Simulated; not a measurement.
**Rb2O (Fm-3m): how far a G0W0 gap depends on its settings**

Aim: test how the G0W0 gap of the known phase of Rb2O (Fm-3m) with 3 atoms a cell moves with the number of bands, the screening cutoff and the other choices.

Code: the unnamed code. G0W0, plane waves. Calculated at 0 K for a non-magnetic cell.

1 further run of the same task is left out (it didn't finish).

### Step 1. Starting point

The cell was relaxed beforehand with r2SCAN.

Space group Fm-3m (No. 225), cubic; a = 6.749 Å in the conventional setting, 25.62 Å³ an atom. Around Rb lie 4 O at 2.92 Å; around O lie 8 Rb at 2.92 Å.

The structure in full:

Space group Fm-3m (No. 225). a = 6.749 Å, b = 6.749 Å, c = 6.749 Å, α = 90.00°, β = 90.00°, γ = 90.00°
| atom | site | symmetry | x | y | z |
| --- | --- | --- | --- | --- | --- |
| Rb | 8c | -43m | 0.2500 | 0.7500 | 0.7500 |
| O | 4a | m-3m | 0.0000 | 0.0000 | 0.0000 |

### Step 2. From HSE06, 60 empty bands, 80 eV, plasmon_pole_fit_frequency 5

input.yaml

```yaml
crystal:
  lattice:
    - [0.0, 3.3747205319, 3.3747205319]
    - [3.3747205319, 0.0, 3.3747205319]
    - [3.3747205319, 3.3747205319, 0.0]
  atoms:
    - { symbol: Rb, position: [0.25, 0.25, 0.25] }
    - { symbol: Rb, position: [0.75, 0.75, 0.75] }
    - { symbol: O, position: [0.0, 0.0, 0.0] }
kpoints:
  mp_grid: { grid: [2, 2, 2] }
hamiltonian:
  xc: hse06
scf:
  occupations: { method: fixed }
gw:
  n_empty_bands: 60
  ecut_chi: 80
  qp_bands: [v1, c1]
  qp_kpoints: band_edges
  screening: { model: godby_needs }
  plasmon_pole_fit_frequency: 5
```

The run is started by

```bash
dft run input.yaml --threads 4 --pin off --max-ram 3686MiB --backend cpu --events-out ev --progress --plain --runs-dir out
```

The program printed:

```text
Warning: RAYON_NUM_THREADS=4 ignored (pool sized by the plan → 4); use --threads N
exact exchange: scf.exx.singularity resolves to wigner_seitz, which cuts the screened interaction at the faces of the exchange supercell's Wigner-Seitz cell, so that each pair interacts once, at the shortest of its separations (the periodic images that this leaves out come, for a point-like exchange hole, to about 0.023 eV on a filled level). The cut falls within the interaction's reach, and what an exchange supercell this small leaves in the energy, the band gaps and, where it is computed, the pressure is not bounded here. The exchange supercell (the smallest cell that an SCF of this deck is solved on times the 2×2×2 mesh of the exchange sum) has its nearest image at L = 9.55 Å, 1.98 times the interaction's range 1/ω = 4.81 Å. A denser mesh of the exchange sum (kpoints.mp_grid; where a k-mesh is refused, the cell repeated along its short axes), shrinks what is left. The k-mesh (kpoints.mp_grid) can leave an error of its own, as it does under a semilocal functional: two runs of this structure under PBE, one on that k-mesh and one on a denser one or on the cell repeated (per cell), show about how large it is in the energy; in a metal the hybrid's can be larger than they show. Converge the k-mesh under the hybrid itself. See scf.exx.q_mesh
Engine: dft, x86_64-unknown-linux-gnu
Pseudopotentials: kind: paw
Pseudopotential: Rb, paw, valence charge 9, recommended cutoff 420 eV (normal), Rb.paw
Pseudopotential: O, paw, valence charge 6, recommended cutoff 420 eV (normal), O.paw
Functional definition: HSE06
  parameter a = 0.25
  parameter omega = 0.11/bohr
  exchange = pbe_x - a*pbe_x_sr(omega) + a*exact_x_sr(omega)
  correlation = pbe_c
davidson cushion auto → on  (no smearing: the cushion is to keep the highest requested band from converging to the state above it; pin scf.eigensolver.cushion to override)
Crystal: 3 atoms, lattice volume = 76.868 Å³
Basis set: ecut = 420 eV, 1459 PW (Γ)
Bands: 16, of which v1, the nominal top of the filled ones, is band 12 counted from 1 (11 counted from 0)
Symmetry: 48 space group operations
Space group: Fm-3m (ITA 225), of the structure as read, at distance tolerance 4.3e-5 Å
k-points: 3 of 8
Non-local potential: Rb, projectors of the file, l = 0: 3, l = 1: 2, l = 2: 2
Non-local potential: O, projectors of the file, l = 0: 2, l = 1: 2, l = 2: 1
PAW form: soft (Blöchl's): semilocal exchange-correlation on the pseudo side does not see the compensation charge
PAW frozen core: Rb, regenerated for the run's functional, and the local potential with it (the file was generated under x = pbe(κ = 0.804, μ = 0.2195149727645171), c = pbe(β = 0.06672455060314922))
PAW frozen core: O, regenerated for the run's functional, and the local potential with it (the file was generated under x = pbe(κ = 0.804, μ = 0.2195149727645171), c = pbe(β = 0.06672455060314922))
PAW one-centre angular grid: Rb, 110 points (default); XC on 64 Gauss nodes
PAW one-centre angular grid: O, 110 points (default); XC on 96 Gauss nodes
Initial density: superposition of atomic densities (neutral atoms: chi_scale 0, normalization atom), corrected by the library's trained network
Initial wavefunctions: pseudopotential atomic-orbital guess
Functional: x = pbe(κ = 0.804, μ = 0.2195149727645171), c = pbe(β = 0.06672455060314922), warm-up for x = pbe(κ = 0.804, μ = 0.2195149727645171) + 0.25 (exact − pbe) at short range (hse, ω = 0.20786987370883472 Å⁻¹), c = pbe(β = 0.06672455060314922); HSE06 as pw.x's `hse` composes it (authors' and Libxc's form: `xc: wpbeh`)
SCF iter   1: F=—  HF=-7102.245846 eV  |F-HF|=—  |Δ(HF+E_count)|=         —  Δρ=2.27e-3  dr2=6.14e-3  ethr=1.77e-3  ⟨swp⟩=12.0  Hψ=249  notcnv=0
preconditioner: auto → none  [insulator: Δε(μ)=1.442 eV  Ē_g=12.949 eV  n_scr=14 (ndim 8)  ℏωp=18.9 eV  f_vac=0.089]
SCF iter   2: F=—  HF=-7102.247983 eV  |F-HF|=—  |Δ(HF+E_count)|=   2.14e-3  Δρ=3.31e-3  dr2=8.33e-3  ethr=2.56e-5  ⟨swp⟩=4.3  Hψ=160  notcnv=0
iter 3 solved again at ethr=2.28e-6 eV; its pass at ethr=2.56e-5 eV (dr2=5.48e-4 eV) is discarded
SCF iter   3: F=—  HF=-7102.246766 eV  |F-HF|=—  |Δ(HF+E_count)|=   1.22e-3  Δρ=7.69e-4  dr2=5.47e-4  ethr=2.28e-6  ⟨swp⟩=2.0  Hψ=236  notcnv=0
SCF iter   4: F=-7102.247010 eV  HF=-7102.246962 eV  |F-HF|=4.82e-5  |Δ(HF+E_count)|=   1.96e-4  Δρ=1.75e-4  dr2=3.32e-5  ethr=2.28e-6  ⟨swp⟩=4.0  Hψ=124  notcnv=0
SCF 1 stopped early in 4 iterations: F = -7102.247010 eV  dr2 = 3.32e-5
Initial density: handed on by an earlier stage of this run
Initial wavefunctions: those handed on with the density
Functional: x = pbe(κ = 0.804, μ = 0.2195149727645171) + 0.25 (exact − pbe) at short range (hse, ω = 0.20786987370883472 Å⁻¹), c = pbe(β = 0.06672455060314922); HSE06 as pw.x's `hse` composes it (authors' and Libxc's form: `xc: wpbeh`)
Exchange kernel: α = 0.2500, screened, ω = 0.2079 Å⁻¹, Wigner–Seitz truncation, v(0) = 830.4028 eV·Å³, q-mesh 2×2×2, nearest image of the exchange supercell L = 9.55 Å, pair-density grid 20×20×20, without the augmentation charges, whose exchange is taken in its separable form by FFT convolution over the k-point mesh (sized by the pseudopotential files, 27×27×27 at the most), smooth part of the exact exchange by density-matrix convolution
Frozen-core exchange: fock
SCF iter   1: F=—  HF=-7106.809529 eV  |F-HF|=—  |Δ(HF+E_count)|=         —  Δρ=6.42e-3  dr2=6.93e-2  ethr=1.38e-6  ⟨swp⟩=7.0  Hψ=257  notcnv=0
preconditioner: auto → none  [insulator: Δε(μ)=2.888 eV  Ē_g=14.853 eV  n_scr=14 (ndim 8)  ℏωp=18.9 eV  f_vac=0.089]
SCF iter   2: F=—  HF=-7106.802972 eV  |F-HF|=—  |Δ(HF+E_count)|=   6.56e-3  Δρ=9.17e-3  dr2=5.36e-2  ethr=1.38e-6  ⟨swp⟩=5.7  Hψ=208  notcnv=0
SCF iter   3: F=—  HF=-7106.792109 eV  |F-HF|=—  |Δ(HF+E_count)|=   1.09e-2  Δρ=1.67e-3  dr2=2.98e-3  ethr=1.38e-6  ⟨swp⟩=5.7  Hψ=176  notcnv=0
SCF iter   4: F=—  HF=-7106.797824 eV  |F-HF|=—  |Δ(HF+E_count)|=   5.72e-3  Δρ=7.33e-4  dr2=8.82e-4  ethr=1.38e-6  ⟨swp⟩=4.0  Hψ=164  notcnv=0
SCF iter   5: F=—  HF=-7106.797610 eV  |F-HF|=—  |Δ(HF+E_count)|=   2.14e-4  Δρ=7.52e-5  dr2=7.50e-6  ethr=1.38e-6  ⟨swp⟩=3.0  Hψ=126  notcnv=0
SCF iter   6: F=-7106.797660 eV  HF=-7106.797662 eV  |F-HF|=1.87e-6  |Δ(HF+E_count)|=   5.24e-5  Δρ=8.34e-5  dr2=3.24e-6  ethr=1.66e-8  ⟨swp⟩=4.3  Hψ=177  notcnv=0
SCF 2 stopped early in 6 iterations: F = -7106.797660 eV  dr2 = 3.24e-6
hybrid outer 1: dexx = +7.056e-3 eV, tail = 1.25e-5 eV
Exchange kernel: α = 0.2500, screened, ω = 0.2079 Å⁻¹, Wigner–Seitz truncation, v(0) = 830.4028 eV·Å³, q-mesh 2×2×2, nearest image of the exchange supercell L = 9.55 Å, pair-density grid 20×20×20, without the augmentation charges, whose exchange is taken in its separable form by FFT convolution over the k-point mesh (sized by the pseudopotential files, 27×27×27 at the most), smooth part of the exact exchange by density-matrix convolution
Frozen-core exchange: fock
SCF iter   1: F=—  HF=-7106.797641 eV  |F-HF|=—  |Δ(HF+E_count)|=         —  Δρ=5.16e-5  dr2=1.87e-6  ethr=2.60e-7  ⟨swp⟩=2.3  Hψ=109  notcnv=0
preconditioner: auto → none  [insulator: Δε(μ)=2.671 eV  Ē_g=14.795 eV  n_scr=14 (ndim 8)  ℏωp=18.9 eV  f_vac=0.102]
iter 2 solved again at ethr=6.85e-11 eV; its pass at ethr=7.39e-9 eV (dr2=1.64e-8 eV) is discarded
SCF iter   2: F=-7106.797641 eV  HF=-7106.797641 eV  |F-HF|=4.58e-9  |Δ(HF+E_count)|=   3.28e-7  Δρ=7.57e-6  dr2=3.01e-8  ethr=6.85e-11  ⟨swp⟩=3.3  Hψ=272  notcnv=0
SCF 3 converged in 2 iterations: F = -7106.797641 eV  dr2 = 3.01e-8
hybrid outer 2: dexx = +1.011e-7 eV, tail = 6.77e-8 eV, Δε = 1.85e-3 eV (about 2.11e-4 eV left of the loop's levels)
NSCF: frozen V_eff on 3 k-points
Exchange-term sweep: 0 of 3 (spin, k) points
Exchange-term sweep: 1 of 3 (spin, k) points
Exchange-term sweep: 2 of 3 (spin, k) points
Exchange-term sweep: 3 of 3 (spin, k) points
G₀W₀ screening: q 1/3
G₀W₀ screening: q 2/3
G₀W₀ screening: q 3/3
G₀W₀ self-energy: k 1/3
G₀W₀ self-energy: k 2/3
G₀W₀ self-energy: k 3/3
NSCF: frozen V_eff on 1 k-points
NSCF: frozen V_eff on 1 k-points
hybrid SCF converged: 2 outer / 8 inner (+4 warm-up), last move |dexx| = 1.01e-7 eV, tail = 6.77e-8 eV
Stability not checked: this state was not tested for a lower state beside it, because the functional holds exact exchange (a hybrid, or Hartree-Fock), whose exchange loop this test does not read (fock_operator; see scf.lower_state_search)
Free energy (F): -7106.797641 eV
Frozen-core exchange: fock
Harris-Foulkes:  -7106.797641 eV  (|F-HF|=4.58e-9)
Internal energy: -7106.797641 eV  (E = F + TS)
E sigma→0 (E₀):  -7106.797641 eV
Fermi energy:    5.097837 eV
--- Per-component energies (eV) ---
  E_band       = -160.874004
  E_kinetic    = 563.329292
  E_local      = -1372.785000  (includes V_loc(G=0)·N_el)
  E_nonlocal   = 391.931366
  E_hartree    = 388.532055
  E_xc         = -271.396347
  E_vxc        = -296.687510  (∫ρ·V_xc dr)
  E_exx        = -59.020313  (= α·E_x^exact, valence–valence)
  E_paw        = -5405.153353  (= ΣΔE_a)
  E_vpaw       = -105.689412  (= ΣTr[D̂ρ^β])
  E_aug_tail   = 0.002340  (compensation charges beyond the density's cutoff)
  E_ewald      = -1341.472817
  E_core_change = -0.764865  (= ΣΔE_core)
  E_smearing   = -0.000000  (= −TS)
  E_closure    = -0.000000  (closes the sum)
  Σ components = -7106.797641   (vs F -7106.797641, Δ=-9.09e-13)
--- Band table (eV) ---
  k-point 0: bands = ["-23.5273", "-22.9943", "-10.7246", "-6.7054", "-6.7054", "-6.7054", "-5.6666", "-5.6666", "-5.6666", "4.4194", "4.4194", "4.4194", "7.7704", "10.9234"]
  k-point 1: bands = ["-23.2558", "-23.2537", "-10.9101", "-6.3985", "-6.2808", "-6.2808", "-6.2450", "-6.2450", "-6.0255", "4.7845", "4.8101", "4.8101", "9.8005", "12.3672"]
  k-point 2: bands = ["-23.3346", "-23.1600", "-11.0029", "-7.0188", "-7.0188", "-6.8392", "-5.4795", "-5.4795", "-5.3289", "4.3224", "5.0978", "5.0978", "8.9951", "11.8917"]
  guard bands above this table: 2 of the run's 16 bands. The solve was not asked for them (output.publish_guard_bands: true or output.eigenvalues: true publishes all)
--- G₀W₀: ω_p = 5.0000 eV, 8 q-points, 60 empty bands' worth ---
  eigenvalues of the whole cell's RPA ε∞ on this k-mesh (on a slab, of 1 + 4πα/V) = 2.8667, 2.8667, 2.8667; static W/v taken at q = 0 is 0.348837
  GN-PPA: 48454/116737 pairs with Re ω̃² < 0 across q-mesh
  gw.qp_kpoints: band_edges: 3 of 3 stored k-points solved, in 1 pass; an edge of the gap read off the rows below is read off those points alone
    ik  band        ε_KS         Σx   Σc(E_QP)       V_xc       Z   E_QP_lin       E_QP  E_QP is
     0    12      4.4194   -22.0669     4.1730   -17.9575  0.7303     4.4828     4.4829  root
     0    13      7.7704    -4.0932    -3.0881    -7.5842  0.8216     8.1752     8.1733  root
     1    12      4.8101   -23.2941     4.3025   -19.1258  0.7295     4.9440     4.9443  root
     1    13      9.8005    -4.5245    -2.9570    -7.9267  0.8075    10.2482    10.2457  root
     2    12      5.0978   -23.9902     4.3484   -19.8210  0.7300     5.2765     5.2770  root
     2    13      8.9951    -3.4627    -3.0445    -6.9592  0.8201     9.4496     9.4471  root
```

It took 4.5 s on 4 threads of AMD EPYC 9R45 (Zen 5), shared host; peak memory 0.47 GiB.

With 60 empty bands and 80 eV for the screening, the 2×2×2 mesh shows 2.67 eV for HSE06 and 2.90 eV for the quasiparticles (+0.23 eV). The renormalisation factors Z of the two edge bands lie between 0.73 and 0.82.

### Step 3. From PBE, 150 empty bands, 100 eV

input.yaml: that of step 2 with these lines changed.

```diff
@@ -12,3 +12,3 @@
 hamiltonian:
-  xc: hse06
+  xc: pbe
 scf:
@@ -16,7 +16,6 @@
 gw:
-  n_empty_bands: 60
-  ecut_chi: 80
+  n_empty_bands: 150
+  ecut_chi: 100
   qp_bands: [v1, c1]
   qp_kpoints: band_edges
-  screening: { model: godby_needs }
-  plasmon_pole_fit_frequency: 5
+  screening: { model: contour_deformation }
```

The run is started by

```bash
dft run input.yaml --threads 4 --pin off --max-ram 3686MiB --backend cpu --events-out ev --progress --plain --runs-dir out
```

The program printed:

```text
Warning: RAYON_NUM_THREADS=4 ignored (pool sized by the plan → 4); use --threads N
[... 4 set-up lines as earlier in the session ...]
Functional definition: PBE
  parameter kappa = 0.804
  parameter beta = 0.06672455060314922
  exchange = pbe_x(kappa = kappa, mu = beta*pi^2/3)
  correlation = pbe_c(beta = beta)
Crystal: 3 atoms, lattice volume = 76.868 Å³
Basis set: ecut = 420 eV, 1459 PW (Γ)
Bands: 16, of which v1, the nominal top of the filled ones, is band 12 counted from 1 (11 counted from 0)
[... 2 set-up lines as earlier in the session ...]
k-points: 3 of 8
[... 4 set-up lines as earlier in the session ...]
PAW one-centre angular grid: O, 110 points (default); XC on 64 Gauss nodes
[... 2 set-up lines as earlier in the session ...]
Functional: x = pbe(κ = 0.804, μ = 0.2195149727645171), c = pbe(β = 0.06672455060314922)
SCF iter   1: F=—  HF=-7102.245768 eV  |F-HF|=—  |Δ(HF+E_count)|=         —  Δρ=2.00e-3  dr2=5.24e-3  ethr=1.77e-3  ⟨swp⟩=6.0  Hψ=243  notcnv=0  defer=2
preconditioner: auto → none  [insulator: Δε(μ)=1.437 eV  Ē_g=12.965 eV  n_scr=14 (ndim 8)  ℏωp=18.9 eV  f_vac=0.089  ε∞_Penn≈3.1]
SCF iter   2: F=—  HF=-7102.248318 eV  |F-HF|=—  |Δ(HF+E_count)|=   2.55e-3  Δρ=3.68e-3  dr2=1.01e-2  ethr=2.18e-5  ⟨swp⟩=2.7  Hψ=112  notcnv=0  defer=4
SCF iter   3: F=—  HF=-7102.246659 eV  |F-HF|=—  |Δ(HF+E_count)|=   1.66e-3  Δρ=3.37e-4  dr2=1.51e-4  ethr=2.18e-5  ⟨swp⟩=2.0  Hψ=82  notcnv=0  defer=2
SCF iter   4: F=—  HF=-7102.247015 eV  |F-HF|=—  |Δ(HF+E_count)|=   3.56e-4  Δρ=1.08e-4  dr2=1.40e-5  ethr=6.31e-7  ⟨swp⟩=2.3  Hψ=76  notcnv=0  defer=3
SCF iter   5: F=—  HF=-7102.247029 eV  |F-HF|=—  |Δ(HF+E_count)|=   1.42e-5  Δρ=2.02e-5  dr2=2.58e-7  ethr=5.85e-8  ⟨swp⟩=2.0  Hψ=70  notcnv=0  defer=1
SCF iter   6: F=-7102.247030 eV  HF=-7102.247030 eV  |F-HF|=4.83e-8  |Δ(HF+E_count)|=   6.42e-7  Δρ=5.58e-6  dr2=1.36e-8  ethr=4.17e-10  ⟨swp⟩=5.0  Hψ=172  notcnv=0
SCF 1 converged in 6 iterations: F = -7102.247030 eV  dr2 = 1.36e-8
NSCF: frozen V_eff on 3 k-points
G₀W₀ screening: q 1/3
G₀W₀ screening: q 2/3
G₀W₀ screening: q 3/3
G₀W₀ self-energy: k 1/3
G₀W₀ self-energy: k 2/3
G₀W₀ self-energy: k 3/3
NSCF: frozen V_eff on 1 k-points
NSCF: frozen V_eff on 1 k-points
SCF converged after 6 iterations
Free energy (F): -7102.247030 eV
Harris-Foulkes:  -7102.247030 eV  (|F-HF|=4.83e-8)
Internal energy: -7102.247030 eV  (E = F + TS)
E sigma→0 (E₀):  -7102.247030 eV
Fermi energy:    6.023324 eV
--- Per-component energies (eV) ---
  E_band       = -123.222099
  E_kinetic    = 562.087900
  E_local      = -1373.139583  (includes V_loc(G=0)·N_el)
  E_nonlocal   = 394.374767
  E_hartree    = 386.772514
  E_xc         = -337.700999
  E_vxc        = -371.614682  (∫ρ·V_xc dr)
  E_paw        = -5393.171177  (= ΣΔE_a)
  E_vpaw       = -108.475724  (= ΣTr[D̂ρ^β])
  E_aug_tail   = 0.002364  (compensation charges beyond the density's cutoff)
  E_ewald      = -1341.472817
  E_smearing   = -0.000000  (= −TS)
  E_closure    = 0.000000  (closes the sum)
  Σ components = -7102.247030   (vs F -7102.247030, Δ=0.00e0)
--- Band table (eV) ---
  k-point 0: bands = ["-20.9202", "-20.4275", "-8.3579", "-5.2652", "-5.2652", "-5.2652", "-4.2773", "-4.2773", "-4.2773", "5.3496", "5.3496", "5.3496", "7.4584", "10.4359", "10.4359", "11.9427"]
  k-point 1: bands = ["-20.6692", "-20.6678", "-8.5516", "-4.9733", "-4.8571", "-4.8571", "-4.8326", "-4.8326", "-4.6087", "5.6971", "5.7472", "5.7472", "9.4820", "11.8883", "11.8883", "11.9015"]
  k-point 2: bands = ["-20.7428", "-20.5806", "-8.6568", "-5.5489", "-5.5489", "-5.3649", "-4.1025", "-4.1025", "-3.9590", "5.2366", "6.0233", "6.0233", "8.6873", "11.3755", "11.4932", "11.5210"]
--- G₀W₀: contour deformation, 6 samples at zero and on the imaginary axis and 1 off it, 8 q-points, 150 empty bands' worth ---
  eigenvalues of the whole cell's RPA ε∞ on this k-mesh (on a slab, of 1 + 4πα/V) = 4.2046, 4.2046, 4.2046; static W/v taken at q = 0 is 0.237832
  bands read: the sum over 162 bands ends inside a degenerate multiplet in 1 slot, whose members it reads at an even weight; the widest, k=1: bands 162 to 163 (counted from 1) at 1/2 each
  gw.qp_kpoints: band_edges: 3 of 3 stored k-points solved, in 1 pass; an edge of the gap read off the rows below is read off those points alone
    ik  band        ε_KS         Σx   Σc(E_QP)       V_xc       Z   E_QP_lin       E_QP  E_QP is
     0    12      5.3496   -21.7198     4.5128   -16.5592  0.6648     4.6762     4.7018  root
     0    13      7.4584    -4.3424    -3.6297    -8.1287  0.7705     7.6159     7.6150  root
     1    12      5.7472   -23.1964     4.6818   -17.9159  0.6657     5.1284     5.1485  root
     1    13      9.4820    -5.1343    -3.5265    -8.8600  0.7393     9.6817     9.6811  root
     2    12      6.0233   -23.9672     4.7249   -18.6813  0.6673     5.4456     5.4624  root
     2    13      8.6873    -3.7134    -3.6605    -7.5676  0.7655     8.8827     8.8811  root
```

Wall time 1 s (4 threads of AMD EPYC 9R45 (Zen 5), shared host); peak memory 0.45 GiB.

On its 2×2×2 mesh the gap goes from 1.44 eV (PBE) to 2.15 eV, a shift of +0.71 eV, with 150 empty bands and a screening cutoff of 100 eV. The renormalisation factors Z of the two edge bands lie between 0.66 and 0.77.

(Continued in part 2 of 2.)
